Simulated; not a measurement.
Sr₂CuO₃

The computed numbers are results of PBE with spin–orbit coupling (two-component spinors) in a plane-wave PAW code at 420 eV, 10×10×10 k-mesh, Gaussian smearing of 0.05 eV. The datasets are the program's generated set soft_2.

```xyz
6
Lattice="-1.7730 1.9862 6.3319 1.7730 -1.9862 6.3319 1.7730 1.9862 -6.3319" Properties=species:S:1:pos:R:3 pbc="T T T"
Sr    1.7730    0.0000    1.8576
Sr    0.0000    1.9862    4.4744
Cu    0.0000    1.9862    0.0000
O     1.7730    0.0000    4.3730
O     0.0000    1.9862    1.9589
O     0.0000    0.0000    0.0000
```

The chain of runs began from a cell as deposited in COD, expanded in volume.

Spin axis [001] (Cartesian).

```yaml
Space_group: Immm (No. 71)
Volume: 14.87 Å³/atom
Formation_energy_from_the_elements_0_K_uncorrected: -2.08 eV/atom
```

Question: Fill in the site spin moments (PBE+SOC).

Answer: none.

Question: Fill in the band gap (PBE+SOC).

Answer: zero (metallic).

With 57 valence electrons in the calculation's cell and no magnetic order, the Kramers pairs of bands, two electrons each, can't all be full or empty: band theory demands a metal. (Only strong correlation, outside this picture, could make a Mott insulator of it.)

**What was measured.** A cell as deposited of orthorhombic Sr2CuO3 (space group Immm), temperature not stated, from the Crystallography Open Database (1989), has axes, shortest first, 3.503, 3.916, 12.716 Å and 14.54 Å³/atom.

**Comparison.** The computed cell (3.546, 3.972, 12.664 Å, 14.87 Å³/atom) differs from the database's by +2.3 % in volume, about +0.7 % in length. The axes miss by +1.2 %, +1.4 %, −0.4 %, so errors cancel in the volume. PBE usually overestimates volumes by a few per cent.

The starting moments died out; a magnetic state reached from other starts isn't excluded. No antiparallel order was tried, and in such compounds it can hold moments and open a gap where a parallel start collapses.

The run behind this (6 atoms in its input, 3 SCF iterations) took 9 min of wall time on 4 threads of AMD EPYC 7R43 (Zen 3), with a peak memory of 4.7 GiB. Command: `dft run input.yaml --threads 4 --pin off --max-ram 7168MiB --backend cpu --events-out ev --progress --plain --runs-dir out`. The host was shared, and the program was a development build.
